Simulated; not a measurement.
# Ag3O: settings compared

Launch command:

```bash
dft run input.yaml --threads 1 --pin off --max-ram 2560MiB --backend cpu --events-out ev --progress --plain --runs-dir out
```

Input:

```yaml
crystal:
  lattice:
    - [5.31692723, 0.0, 0.0]
    - [-2.65846362, 4.60459096, 0.0]
    - [0.0, 0.0, 4.95000127]
  atoms:
    - { symbol: O, position: [0.3333, 0.6667, 0.5] }
    - { symbol: O, position: [0.6667, 0.3333, 0.5] }
    - { symbol: Ag, position: [0.3108, 0.0, 0.2228] }
    - { symbol: Ag, position: [0.0, 0.3108, 0.2228] }
    - { symbol: Ag, position: [0.6892, 0.6892, 0.2228] }
    - { symbol: Ag, position: [0.0, 0.6892, 0.7772] }
    - { symbol: Ag, position: [0.6892, 0.0, 0.7772] }
    - { symbol: Ag, position: [0.3108, 0.3108, 0.7772] }
  symmetry: { tolerance: 0.0003 }
kpoints:
  mp_grid: { grid: [4, 4, 4], shift: [0, 0, 0] }
magnetization:
  spin_polarized: false
scf:
  occupations: { method: tetrahedron }
hamiltonian:
  pseudopotentials: { kind: paw }
  xc: r2scan
basis:
  ecutwfc: 500
output:
  forces: true
  stress: true
  eigenvalues: true
```

Origin of the cell: a database entry, scaled a little.

Output of this run (shortened):

```
SCF iter   1: F=—  HF=-46756.660588 eV  Δρ=1.39e-2  dr2=2.41e-1  dr2_τ=9.14e-2
SCF iter   2: F=—  HF=-46756.643760 eV  Δρ=7.07e-3  dr2=5.05e-2  dr2_τ=6.20e-3  defer=97
SCF iter   3: F=—  HF=-46756.642333 eV  Δρ=2.73e-3  dr2=1.12e-2  dr2_τ=6.53e-4  defer=97
SCF iter   4: F=—  HF=-46756.642168 eV  Δρ=9.63e-4  dr2=1.08e-3  dr2_τ=1.45e-4  defer=97
SCF iter   5: F=—  HF=-46756.642215 eV  Δρ=4.57e-4  dr2=2.84e-4  dr2_τ=1.88e-5  defer=97
SCF iter   6: F=—  HF=-46756.642235 eV  Δρ=1.40e-4  dr2=2.69e-5  dr2_τ=1.56e-6  defer=97
SCF iter   7: F=—  HF=-46756.642238 eV  Δρ=4.31e-5  dr2=3.01e-6  dr2_τ=2.32e-7  defer=97
SCF iter   8: F=—  HF=-46756.642231 eV  Δρ=1.44e-5  dr2=2.19e-7  dr2_τ=1.18e-8  defer=97
SCF iter   9: F=-46756.642231 eV  HF=-46756.642231 eV  Δρ=3.85e-6  dr2=1.31e-8  dr2_τ=1.80e-9
SCF 1 converged in 9 iterations: F = -46756.642231 eV  dr2 = 1.31e-8
SCF converged after 9 iterations
Stability not checked: this state was not tested for a lower state beside it, because cold or Methfessel-Paxton smearing, or corrected tetrahedra, fill the levels in a way that the test cannot read (fill_not_monotonic; […]
Free energy (F): -46756.642231 eV
Harris-Foulkes:  -46756.642231 eV  (|F-HF|=1.56e-8)
Internal energy: -46756.640797 eV  (E = F + TS)
E sigma→0 (E₀):  -46756.642231 eV
Entropy (-TS):   -0.001434 eV (-0.179 meV/atom)
Fermi energy:    14.566091 eV
--- Per-component energies (eV) ---
  E_band       = -1653.952650
  E_kinetic    = 3516.990141
  E_local      = -14456.692181  (includes V_loc(G=0)·N_el)
  E_nonlocal   = 591.031435
  E_hartree    = 6496.458864
  E_xc         = -1213.471095
  E_vxc        = -1781.948426  (∫ρ·V_xc dr)
  E_paw        = -23857.617644  (= ΣΔE_a)
  E_vpaw       = -2642.357178  (= ΣTr[D̂ρ^β])
  E_aug_tail   = 0.002251  (compensation charges beyond the density's cutoff)
  E_vtau       = 126.102461  (kinetic-family band-sum trace: ∫τ·v_τ [+ j·A + Jᵃ·Aᵃ] dr)
  E_ewald      = -17830.222821
  E_core_change = -3.119746  (= ΣΔE_core)
  E_smearing   = -0.001434  (= −TS)
  Σ components = -46756.642231   (vs F -46756.642231, Δ=0.00e0)
--- Forces (eV/Å), atoms counted from 1 ---
[… 3 lines left out …]
  atom   4  Ag     0.037851    -0.065559    -0.124278
  atom   5  Ag     0.037851     0.065559    -0.124278
  atom   6  Ag    -0.037851     0.065559     0.124278
  atom   7  Ag     0.075701     0.000000     0.124278
  atom   8  Ag    -0.037851    -0.065559     0.124278
  max |Σ_I F_I| component: 1.39e-17 eV/Å
--- Stress (GPa, compression-positive) ---
        0.949964       0.000000       0.000000
        0.000000       0.949964       0.000000
        0.000000       0.000000       0.878750
  P = ⅓ Tr σ = 0.9262 GPa (9.262 kbar)
```

The same input was run again with these changes:

1. `basis.ecutwfc` 500 → "450 eV"; typed moments: none
2. `hamiltonian.xc` r2scan → revpbe
3. `scf.initial_density.chi_scale` default → 0.3; `kpoints.mp_grid.grid` [4, 4, 4] → [6, 6, 6]
4. `hamiltonian.hubbard` default → { sites: [{ species: Ag, l: d, u_eff: 3.0 }], double_counting: fll }; `scf.occupations.method` tetrahedron → fermi_dirac; `scf.occupations.width` default → 0.3; `scf.n_extra_bands` default → 8

```tsv
run	end	SCF iterations	P (GPa)	max force component (eV/Å)	moment (μB)	ΔE(σ→0) (meV/atom)
base	converged	9	0.93	0.124	–	0
1	converged	9	0.93	0.125	–	2.01
2	converged	8	7.89	0.157	–	–
3	converged	11	0.91	0.123	–	-1.33
4	converged	10	2.97	0.103	–	–
```

Energies are compared only where functional, datasets, charge and starting cell are the same.

Not properties of the system: run 4 (too coarse or loose: `scf.occupations.width` = 0.3).

Caveats of the base run: forces and stress under tetrahedra may miss the slope of the energy; no spin, though holes on the anions or broken bonds may carry moments; the k mesh is coarse if the cell is a metal.

Run 1: the cutoff lies below the datasets' advice.
Run 2: forces of this functional can be a tenth off on datasets made under PBE.
Run 4: wide smearing.

The base run took 5.4 s on 1 thread of AMD EPYC 9R45 96-Core Processor (Zen 5) (shared host), peak memory 0.84 GiB, from the program's own first density.
